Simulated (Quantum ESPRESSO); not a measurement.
# CrSBr (Pmmn) in Quantum ESPRESSO: equation of state

How stiff is CrSBr in PBEsol, and what volume does it want? The cell is scaled to several volumes.

Everything below comes from runs of Quantum ESPRESSO 7.5. Logs are shortened: lines on timing, memory, paths and dates and some standing lists are left out, and cuts for length are marked.

### 1 The structure

The structure is orthorhombic, space group Pmmn (No. 59). Conventional cell: a = 3.540 Å, b = 4.755 Å, c = 8.394 Å, α = 90.00°, β = 90.00°, γ = 90.00°. Around Br (site symmetry mm2) lie 2 Cr at 2.51 Å. Cr (site symmetry mm2) is surrounded by 4 S at 2.39 to 2.42 Å and 2 Br at 2.51 Å. S (site symmetry mm2) has 4 Cr at 2.39 to 2.42 Å as nearest neighbours.

The cell is a database's computed one.

### 2 Single point, PBEsol, collinear spin, ferromagnetic start, 22.14 Å³/atom

File pw.in:

```
&CONTROL
  calculation = 'scf'
  prefix = 'pwscf'
  outdir = './tmp'
  pseudo_dir = './pseudo'
  tstress = .true.
  disk_io = 'nowf'
/
&SYSTEM
  ibrav = 0
  nat = 6
  ntyp = 3
  ecutwfc = 45
  ecutrho = 360
  nbnd = 40
  occupations = 'smearing'
  smearing = 'fd'
  degauss = 0.00367493
  nspin = 2
  starting_magnetization(1) = 0
  starting_magnetization(2) = 0.2143
  starting_magnetization(3) = 0
/
&ELECTRONS
  conv_thr = 1.2d-09
  electron_maxstep = 120
  mixing_beta = 0.3
/
ATOMIC_SPECIES
Br    79.9040 br_pbesol_v1.4.uspp.F.UPF
Cr    51.9961 cr_pbesol_v1.5.uspp.F.UPF
S     32.0600 s_pbesol_v1.4.uspp.F.UPF
CELL_PARAMETERS angstrom
   3.4681816533    0.0000000000    0.0000000000
   0.0000000000    4.6583941646    0.0000000000
   0.0000000000    0.0000000000    8.2226872820
ATOMIC_POSITIONS crystal
Br     0.5000000000    0.5000000000    0.3340421400
Br     0.0000000000    0.0000000000    0.6659578600
Cr     0.0000000000    0.5000000000    0.1212566000
Cr     0.5000000000    0.0000000000    0.8787434000
S      0.0000000000    0.0000000000    0.0704985700
S      0.5000000000    0.5000000000    0.9295014300
K_POINTS automatic
8 6 3 0 0 0
```

Potentials or basis: GBRV 1.5 PBEsol.

On the command line:

```bash
$ OMP_NUM_THREADS=1 mpirun -n 2 pw.x -nk 2 -in pw.in > pw.out
```

pw.out:

```text
This program is part of the open-source Quantum ESPRESSO suite
     for quantum simulation of materials; please cite
         "P. Giannozzi et al., J. Phys.:Condens. Matter 21 395502 (2009);
         "P. Giannozzi et al., J. Phys.:Condens. Matter 29 465901 (2017);
         "P. Giannozzi et al., J. Chem. Phys. 152 154105 (2020);
     in publications or presentations arising from this work. More details at

     Message from routine setup:
     using ibrav=0 with symmetry is DISCOURAGED, use correct ibrav instead

     K-points division:     npool     =       2
     Subspace diagonalization in iterative solution of the eigenvalue problem:
     a serial algorithm will be used

     G-vector sticks info
     --------------------
     sticks:   dense  smooth     PW     G-vecs:    dense   smooth      PW
     Sum        1655     819    247               103475    36525    5967

     Using Slab Decomposition

     bravais-lattice index     =            0
     lattice parameter (alat)  =       6.5539  a.u.
     unit-cell volume          =     896.4962 (a.u.)^3
     number of atoms/cell      =            6
     number of atomic types    =            3
     number of electrons       =        54.00
     number of Kohn-Sham states=           40
     kinetic-energy cutoff     =      45.0000  Ry
     charge density cutoff     =     360.0000  Ry
     scf convergence threshold =      1.2E-09
     mixing beta               =       0.3000
     number of iterations used =            8  plain     mixing
     Exchange-correlation= SLA  PW   PSX  PSC
                           (   1   4  10   8   0   0   0)

     celldm(1)=   6.553913  celldm(2)=   0.000000  celldm(3)=   0.000000
     celldm(4)=   0.000000  celldm(5)=   0.000000  celldm(6)=   0.000000

     crystal axes: (cart. coord. in units of alat)
               a(1) = (   1.000000   0.000000   0.000000 )
               a(2) = (   0.000000   1.343181   0.000000 )
               a(3) = (   0.000000   0.000000   2.370893 )

     reciprocal axes: (cart. coord. in units 2 pi/alat)
               b(1) = (  1.000000  0.000000  0.000000 )
               b(2) = (  0.000000  0.744502  0.000000 )
               b(3) = (  0.000000  0.000000  0.421782 )

     PseudoPot. # 1 for Br read from file:
     br_pbesol_v1.4.uspp.F.UPF
     Pseudo is Ultrasoft + core correction, Zval =  7.0
     Generated by new atomic code, or converted to UPF format
     Using radial grid of  879 points,  6 beta functions with:
                l(1) =   0
                l(2) =   0
                l(3) =   1
                l(4) =   1
                l(5) =   2
                l(6) =   2
     Q(r) pseudized with  8 coefficients,  rinner =    1.200   1.200   1.200
                                                       1.200   1.200

     PseudoPot. # 2 for Cr read from file:
     cr_pbesol_v1.5.uspp.F.UPF
     Pseudo is Ultrasoft + core correction, Zval = 14.0
     Generated by new atomic code, or converted to UPF format
     Using radial grid of  857 points,  6 beta functions with:
                l(1) =   0
                l(2) =   0
                l(3) =   1
                l(4) =   1
                l(5) =   2
                l(6) =   2
     Q(r) pseudized with  8 coefficients,  rinner =    0.950   0.950   0.950
                                                       0.950   0.950

     PseudoPot. # 3 for S  read from file:
     s_pbesol_v1.4.uspp.F.UPF
     Pseudo is Ultrasoft + core correction, Zval =  6.0
     Generated by new atomic code, or converted to UPF format
     Using radial grid of  907 points,  6 beta functions with:
                l(1) =   0
                l(2) =   0
                l(3) =   1
                l(4) =   1
                l(5) =   2
                l(6) =   2
     Q(r) pseudized with  8 coefficients,  rinner =    1.300   1.300   1.300
                                                       1.300   1.300

     atomic species   valence    mass     pseudopotential
     Br                7.00    79.90400     Br( 1.00)
[... 50 lines left out ...]

 ------ SPIN UP ------------

          k = 0.0000 0.0000 0.0000 (  4555 PWs)   bands (ev):

   -66.2543 -66.2525 -37.7538 -37.7395 -37.7297 -37.7191 -37.6869 -37.6802
    -9.0454  -8.6641  -7.6217  -5.8585   0.4811   0.9787   1.6191   2.3124
     2.9793   3.1519   3.2883   3.3135   3.9886   4.6371   4.6696   4.9452
     5.1930   5.2938   5.3332   5.5836   6.1375   6.2533   6.8452   6.8503
     8.2462   8.3827  11.0646  11.1751  12.9297  13.6528  13.7165  14.2469

          k = 0.0000 0.0000 0.1406 (  4547 PWs)   bands (ev):
[... 289 lines left out ...]
   -66.2522 -66.2522 -37.7469 -37.7469 -37.7214 -37.7214 -37.7046 -37.7046
    -8.3078  -8.3078  -6.3178  -6.3178   0.1133   0.1133   1.6177   1.6177
     2.0923   2.0923   2.8530   2.8530   3.2637   3.2637   4.1422   4.1422
     5.1444   5.1444   5.5417   5.5417   5.7804   5.7804   8.2097   8.2097
     8.4655   8.4655  12.4366  12.4366  13.1342  13.1342  14.1470  14.1470

          k =-0.5000-0.3723 0.0000 (  4572 PWs)   bands (ev):

   -66.2522 -66.2522 -37.7475 -37.7475 -37.7210 -37.7210 -37.7047 -37.7047
    -8.3016  -8.3016  -6.2404  -6.2404  -0.1825  -0.1825   1.7217   1.7217
     2.4379   2.4379   2.5440   2.5440   2.9998   2.9998   3.9602   3.9602
     5.2840   5.2840   5.5563   5.5563   5.8743   5.8743   8.4235   8.4235
     8.8702   8.8702  11.9397  11.9397  13.2708  13.2708  14.5734  14.5737

          k =-0.5000-0.3723 0.1406 (  4568 PWs)   bands (ev):

   -66.2522 -66.2522 -37.7475 -37.7475 -37.7210 -37.7210 -37.7047 -37.7047
    -8.3014  -8.3014  -6.2410  -6.2410  -0.1681  -0.1681   1.6620   1.6620
     2.5154   2.5154   2.5304   2.5304   2.9210   2.9210   4.0967   4.0967
     5.2738   5.2738   5.5453   5.5453   5.8329   5.8329   8.3333   8.3333
     8.7934   8.7934  12.4740  12.4740  13.1195  13.1195  14.3049  14.3049

 ------ SPIN DOWN ----------

          k = 0.0000 0.0000 0.0000 (  4555 PWs)   bands (ev):

   -63.2123 -63.2101 -34.7693 -34.7675 -34.7545 -34.7518 -34.6753 -34.6671
    -8.9741  -8.6060  -7.5832  -5.8788   0.8306   1.4245   2.0690   2.9419
     3.4850   3.5865   3.6560   3.6631   4.1421   5.0437   5.6165   5.6851
     7.2961   7.3822   7.5312   8.3531   8.4268   8.5410   8.5792   8.6867
     9.5134   9.5756  11.4756  11.5061  13.7146  14.0008  14.1039  14.6259

          k = 0.0000 0.0000 0.1406 (  4547 PWs)   bands (ev):
[... 289 lines left out ...]
   -63.2098 -63.2098 -34.7609 -34.7609 -34.7564 -34.7564 -34.6978 -34.6978
    -8.2620  -8.2620  -6.3228  -6.3228   0.5132   0.5132   1.8379   1.8379
     2.5460   2.5460   3.3166   3.3166   3.7104   3.7104   4.4348   4.4348
     7.6315   7.6315   8.3897   8.3897   8.5583   8.5583   9.6996   9.6996
     9.9866   9.9866  13.0104  13.0104  13.5756  13.5756  14.4623  14.4623

          k =-0.5000-0.3723 0.0000 (  4572 PWs)   bands (ev):

   -63.2098 -63.2098 -34.7616 -34.7616 -34.7563 -34.7563 -34.6977 -34.6977
    -8.2560  -8.2560  -6.2538  -6.2538   0.2237   0.2237   1.9817   1.9817
     2.6616   2.6616   3.1653   3.1653   3.5659   3.5659   4.2750   4.2750
     7.9374   7.9374   8.5022   8.5022   8.5756   8.5756   9.9757   9.9757
    10.1410  10.1410  12.2155  12.2155  13.7450  13.7450  15.0021  15.0028

          k =-0.5000-0.3723 0.1406 (  4568 PWs)   bands (ev):

   -63.2098 -63.2098 -34.7616 -34.7616 -34.7563 -34.7563 -34.6977 -34.6977
    -8.2558  -8.2558  -6.2545  -6.2545   0.2408   0.2408   1.9112   1.9112
     2.7418   2.7418   3.1851   3.1851   3.4660   3.4660   4.3551   4.3551
     7.9068   7.9068   8.4431   8.4431   8.5759   8.5759   9.9425   9.9425
    10.0721  10.0721  12.7453  12.7453  13.7281  13.7281  14.6188  14.6188

     the Fermi energy is     6.5553 ev

!    total energy              =    -480.15239987 Ry
     estimated scf accuracy    <          1.2E-09 Ry
     smearing contrib. (-TS)   =      -0.00007108 Ry
     internal energy E=F+TS    =    -480.15232879 Ry

     The total energy is F=E-TS. E is the sum of the following terms:
     one-electron contribution =    -390.84810958 Ry
     hartree contribution      =     211.98264199 Ry
     xc contribution           =    -100.86211802 Ry
     ewald contribution        =    -200.42474318 Ry

     total magnetization       =     6.00 Bohr mag/cell
     absolute magnetization    =     6.55 Bohr mag/cell

     convergence has been achieved in  13 iterations

     Computing stress (Cartesian axis) and pressure

     negative rho (up, down):  0.000E+00 6.222E-03
          total   stress  (Ry/bohr**3)                   (kbar)     P=       14.33
   0.00011722   0.00000000   0.00000000           17.24        0.00        0.00
   0.00000000   0.00004427   0.00000000            0.00        6.51        0.00
   0.00000000   0.00000000   0.00013066            0.00        0.00       19.22

=------------------------------------------------------------------------------=
   JOB DONE.
=------------------------------------------------------------------------------=
```

Run time: 2.1 min. Hardware: 2 MPI ranks of Intel Xeon 6975P-C (Granite Rapids), shared host; peak memory 0.78 GiB.

What came out:

```yaml
Free_energy: -6532.8062 eV
Pressure: 1.4 GPa
Band_gap_on_the_k_mesh: 0.30 eV, direct
Net_moment: 6.00 μB per cell
Absolute_moment: 6.55 μB per cell
Site_moments: Br +0.02; Cr +2.65; S -0.08 μB
Valence_electrons_inside_the_program's_atomic_spheres: Br 4.62; Cr 11.80; S 3.98
```

Caveat: an odd mesh through Γ misses points on the zone boundary, where band edges often lie; only a ferromagnetic start was run, and an antiferromagnetic order may lie lower in energy.

### 3 Single point, PBEsol, collinear spin, ferromagnetic start, 22.61 Å³/atom

pw.in: that of step 2 with these lines changed.

```diff
@@ -33,5 +33,5 @@
 CELL_PARAMETERS angstrom
-   3.4681816533    0.0000000000    0.0000000000
-   0.0000000000    4.6583941646    0.0000000000
-   0.0000000000    0.0000000000    8.2226872820
+   3.4926062724    0.0000000000    0.0000000000
+   0.0000000000    4.6912008382    0.0000000000
+   0.0000000000    0.0000000000    8.2805954384
 ATOMIC_POSITIONS crystal
```

Potentials or basis: GBRV 1.5 PBEsol.

On the command line:

```bash
$ OMP_NUM_THREADS=1 mpirun -n 2 pw.x -nk 2 -in pw.in > pw.out
```

Run time: 2.3 min. Hardware: 2 MPI ranks of Intel Xeon 6975P-C (Granite Rapids), shared host; peak memory 0.8 GiB.

It converged, with:

```
Free energy                                           : -6532.8176 eV
Pressure                                              : -0.2 GPa
Band gap on the k mesh                                : 0.28 eV, direct
Net moment                                            : 6.00 μB per cell
Absolute moment                                       : 6.60 μB per cell
Site moments                                          : Br +0.01; Cr +2.67; S -0.09 μB
Valence electrons inside the program's atomic spheres : Br 4.66; Cr 11.82; S 4.02
```

Caveat: an odd mesh through Γ misses points on the zone boundary, where band edges often lie; only a ferromagnetic start was run, and an antiferromagnetic order may lie lower in energy.

### 4 Single point, PBEsol, collinear spin, ferromagnetic start, 23.08 Å³/atom

pw.in: that of step 3 with these lines changed.

```diff
@@ -33,5 +33,5 @@
 CELL_PARAMETERS angstrom
-   3.4926062724    0.0000000000    0.0000000000
-   0.0000000000    4.6912008382    0.0000000000
-   0.0000000000    0.0000000000    8.2805954384
+   3.5166939734    0.0000000000    0.0000000000
+   0.0000000000    4.7235549699    0.0000000000
+   0.0000000000    0.0000000000    8.3377047978
 ATOMIC_POSITIONS crystal
```

On the command line:

```bash
$ OMP_NUM_THREADS=1 mpirun -n 2 pw.x -nk 2 -in pw.in > pw.out
```

Run time: 2.2 min. Hardware: 2 MPI ranks of Intel Xeon 6975P-C (Granite Rapids), shared host; peak memory 0.82 GiB.

Results (log left out):

```
Free energy                                           : -6532.8025 eV
Pressure                                              : -1.6 GPa
Band gap on the k mesh                                : 0.26 eV, direct
Net moment                                            : 6.00 μB per cell
Absolute moment                                       : 6.66 μB per cell
Site moments                                          : Br +0.01; Cr +2.70; S -0.10 μB
Valence electrons inside the program's atomic spheres : Br 4.70; Cr 11.83; S 4.05
```

Caveat: an odd mesh through Γ misses points on the zone boundary, where band edges often lie; only a ferromagnetic start was run, and an antiferromagnetic order may lie lower in energy.

### 5 Single point, PBEsol, collinear spin, ferromagnetic start, 23.55 Å³/atom

pw.in: that of step 4 with these lines changed.

```diff
@@ -33,5 +33,5 @@
 CELL_PARAMETERS angstrom
-   3.5166939734    0.0000000000    0.0000000000
-   0.0000000000    4.7235549699    0.0000000000
-   0.0000000000    0.0000000000    8.3377047978
+   3.5404561400    0.0000000000    0.0000000000
+   0.0000000000    4.7554718500    0.0000000000
+   0.0000000000    0.0000000000    8.3940423500
 ATOMIC_POSITIONS crystal
```

On the command line:

```bash
$ OMP_NUM_THREADS=1 mpirun -n 2 pw.x -nk 2 -in pw.in > pw.out
```

Wall time 2.4 min (2 MPI ranks of Intel Xeon 6975P-C (Granite Rapids), shared host); peak memory 0.82 GiB.

The run converged. Its results:

```
Free energy                                           : -6532.7638 eV
Pressure                                              : -2.8 GPa
Band gap on the k mesh                                : 0.24 eV, direct
Net moment                                            : 6.00 μB per cell
Absolute moment                                       : 6.72 μB per cell
Site moments                                          : Br +0.00; Cr +2.73; S -0.11 μB
Valence electrons inside the program's atomic spheres : Br 4.75; Cr 11.85; S 4.08
```

Caveat: an odd mesh through Γ misses points on the zone boundary, where band edges often lie; only a ferromagnetic start was run, and an antiferromagnetic order may lie lower in energy.

### 6 Single point, PBEsol, collinear spin, ferromagnetic start, 24.03 Å³/atom

pw.in: that of step 5 with these lines changed.

```diff
@@ -33,5 +33,5 @@
 CELL_PARAMETERS angstrom
-   3.5404561400    0.0000000000    0.0000000000
-   0.0000000000    4.7554718500    0.0000000000
-   0.0000000000    0.0000000000    8.3940423500
+   3.5639035527    0.0000000000    0.0000000000
+   0.0000000000    4.7869659589    0.0000000000
+   0.0000000000    0.0000000000    8.4496336545
 ATOMIC_POSITIONS crystal
```

Potentials or basis: GBRV 1.5 PBEsol.

On the command line:

```bash
$ OMP_NUM_THREADS=1 mpirun -n 2 pw.x -nk 2 -in pw.in > pw.out
```

Run time: 2.7 min. Hardware: 2 MPI ranks of Intel Xeon 6975P-C (Granite Rapids), shared host; peak memory 0.84 GiB.

Results (log left out):

```
Free energy                                           : -6532.7041 eV
Pressure                                              : -4.0 GPa
Band gap on the k mesh                                : 0.22 eV, direct
Net moment                                            : 6.00 μB per cell
Absolute moment                                       : 6.78 μB per cell
Site moments                                          : Br -0.00; Cr +2.75; S -0.12 μB
Valence electrons inside the program's atomic spheres : Br 4.79; Cr 11.86; S 4.11
```

Caveat: an odd mesh through Γ misses points on the zone boundary, where band edges often lie; only a ferromagnetic start was run, and an antiferromagnetic order may lie lower in energy.

### 7 Single point, PBEsol, collinear spin, ferromagnetic start, 24.50 Å³/atom

pw.in: that of step 6 with these lines changed.

```diff
@@ -33,5 +33,5 @@
 CELL_PARAMETERS angstrom
-   3.5639035527    0.0000000000    0.0000000000
-   0.0000000000    4.7869659589    0.0000000000
-   0.0000000000    0.0000000000    8.4496336545
+   3.5870464321    0.0000000000    0.0000000000
+   0.0000000000    4.8180510244    0.0000000000
+   0.0000000000    0.0000000000    8.5045029430
 ATOMIC_POSITIONS crystal
```

On the command line:

```bash
$ OMP_NUM_THREADS=1 mpirun -n 2 pw.x -nk 2 -in pw.in > pw.out
```

Run time: 2.9 min. Hardware: 2 MPI ranks of Intel Xeon 6975P-C (Granite Rapids), shared host; peak memory 0.88 GiB.

Results (log left out):

```yaml
Free_energy: -6532.6256 eV
Pressure: -5.0 GPa
Band_gap_on_the_k_mesh: 0.20 eV, direct
Net_moment: 6.00 μB per cell
Absolute_moment: 6.84 μB per cell
Site_moments: Br -0.01; Cr +2.78; S -0.13 μB
Valence_electrons_inside_the_program's_atomic_spheres: Br 4.83; Cr 11.88; S 4.14
```

Caveat: an odd mesh through Γ misses points on the zone boundary, where band edges often lie; only a ferromagnetic start was run, and an antiferromagnetic order may lie lower in energy.

### 8 Single point, PBEsol, collinear spin, ferromagnetic start, 24.97 Å³/atom

pw.in: that of step 7 with these lines changed.

```diff
@@ -33,5 +33,5 @@
 CELL_PARAMETERS angstrom
-   3.5870464321    0.0000000000    0.0000000000
-   0.0000000000    4.8180510244    0.0000000000
-   0.0000000000    0.0000000000    8.5045029430
+   3.6098944776    0.0000000000    0.0000000000
+   0.0000000000    4.8487400749    0.0000000000
+   0.0000000000    0.0000000000    8.5586732120
 ATOMIC_POSITIONS crystal
```

On the command line:

```bash
$ OMP_NUM_THREADS=1 mpirun -n 2 pw.x -nk 2 -in pw.in > pw.out
```

It took 3 min on 2 MPI ranks of Intel Xeon 6975P-C (Granite Rapids), shared host; peak memory 0.88 GiB.

The run converged. Its results:

```yaml
Free_energy: -6532.5305 eV
Pressure: -5.8 GPa
Band_gap_on_the_k_mesh: 0.19 eV, direct
Net_moment: 6.00 μB per cell
Absolute_moment: 6.91 μB per cell
Site_moments: Br -0.01; Cr +2.81; S -0.14 μB
Valence_electrons_inside_the_program's_atomic_spheres: Br 4.87; Cr 11.89; S 4.17
```

Caveat: an odd mesh through Γ misses points on the zone boundary, where band edges often lie; only a ferromagnetic start was run, and an antiferromagnetic order may lie lower in energy.

### 9 Equation of state, PBEsol, collinear spin, ferromagnetic start

Potentials or basis: GBRV 1.5 PBEsol.

This step only gathers the single runs of the series.

Results:

* Equilibrium volume: 22.57 Å³/atom
* Bulk modulus at fixed shape and positions: 73 GPa
* Pressure derivative of the bulk modulus: 4.6

Energy against volume, from the lowest point:
| volume (Å³/atom) | energy (meV/atom) |
| --- | --- |
| 22.141 | 1.90 |
| 22.612 | 0.00 |
| 23.083 | 2.52 |
| 23.554 | 8.97 |
| 24.026 | 18.93 |
| 24.497 | 32.01 |
| 24.968 | 47.86 |

Caveat: the cell was scaled at fixed shape and fractional positions, which overstates the stiffness of a crystal with free parameters, most of all of layers and chains.
